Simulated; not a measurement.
All-electron card of TiRh

```
Ti Rh
1.0
     2.94061    0.00000    0.00000
     0.00000    2.94061    0.00000
     0.00000    0.00000    3.41097
Ti Rh
1 1
Direct
  0.50000 0.50000 0.50000
  0.00000 0.00000 0.00000
```

Atom numbers follow the list: Ti1, Rh2.

Conventional cell: a = 2.941 Å, b = 2.941 Å, c = 3.411 Å, α = 90.00°, β = 90.00°, γ = 90.00°. Ti (atom 1) is surrounded by 8 Rh at 2.69 Å and 4 Ti at 2.94 Å. Rh (atom 2) has 8 Ti at 2.69 Å and 4 Rh at 2.94 Å as nearest neighbours.

The cell is the one relaxed in the Materials Project (mp-2583), not relaxed further here; entries there can be hypothetical.

Spin polarisation is left out, and whether a magnetic state lies lower isn't shown here.

Levels of theory: DFT, r2SCAN, all-electron LAPW, scalar-relativistic; DFT, r2SCAN, PAW with the program's default frozen-core files, scalar-relativistic.

For LAPW: a Γ-centred 14×14×12 k mesh, Fermi–Dirac smearing of 0.05 eV, basis error target 0.25 meV/atom, no spin polarisation. PAW takes a cutoff of 500 eV at this cell (files made with PBE, cores remade for this functional). The runs share mesh, smearing and spin set-up. Values come from LAPW unless marked.

* Pressure at this cell: -0.42 GPa
* Band gap: none: with an odd electron count and no spin polarisation the bands can't all be full, a metal in this set-up (spin order or a larger cell could open a gap)
* Stress xx, yy, zz (compression positive): -0.05, -0.05, -1.14 GPa
* Density of states at the Fermi level (0.2 eV bin): 2.56 states/eV per cell
* Löwdin charges (with 0.23 e of the cell spilling out of the atomic basis, so their sizes and signs hang on that basis): Ti1 0.40, Rh2 -0.17 e
* Bader charges (from the PAW run): Ti1 +1.43, Rh2 -1.43 e
* Volume per atom: 99.5 bohr³

Of two timed runs behind this (inputs of 2 atoms), the shorter needed 38 s of wall time and the longer 1.7 min, on one thread (processor not recorded). The program was a development build.
